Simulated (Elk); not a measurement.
An Elk run on NbIr with settings drawn from a wide range, so not all are converged; totals and levels move with the basis, and no second program has checked them. Method: Elk 11.2.3 with local patches, DFT, LDA (Perdew-Zunger), all-electron APW+lo, Dirac cores, scalar-relativistic bands with second-variational spin-orbit coupling. Elk's input is in atomic units.

Command: `OMP_NUM_THREADS=1 elk`

```
tasks
  0
  110
  115

xctype
  2

rgkmax
  9

gmaxvr
  10

lmaxapw
  8

lmaxo
  8

lmaxi
  4

nrmtscf
  1.5

nempty
  12

epspot
  1e-06

epsengy
  1e-05

maxscl
  60

swidth
  0.008

stype
  1

lradstp
  4

mixtype
  3

hmaxvr
  4

nxlo
  2

tforce
  .false.

spinorb
  .true.

sppath
  './'

avec
  5.58039596084 0.00000000000 0.00000000000
  0.00000000000 5.58039596084 0.00000000000
  0.00000000000 0.00000000000 7.51132733677

atoms
  2
  'Nb.in'
  1
  0.500000000000 0.500000000000 0.500000000000   0.000 0.000 0.000
  'Ir.in'
  1
  0.000000000000 0.000000000000 0.000000000000   0.000 0.000 0.000

ngridk
  6 6 5
```

Muffin-tin radii in the species files: Ir 2.13, Nb 1.98 bohr.

The cell is the one relaxed in the Materials Project (mp-1359), not relaxed further here; entries there can be hypothetical. The listed cell was then made from it by scaling, straining or moving an atom.

Problem. What does the run give?

Solution. It refused before any iteration.
```
Error(init0): requested spin-polarised run with spin-unpolarised
 exchange-correlation functional
```

Cost: the Elk run behind this (2 atoms in its input) lasted 0.02 s of wall time on one thread (processor not recorded).
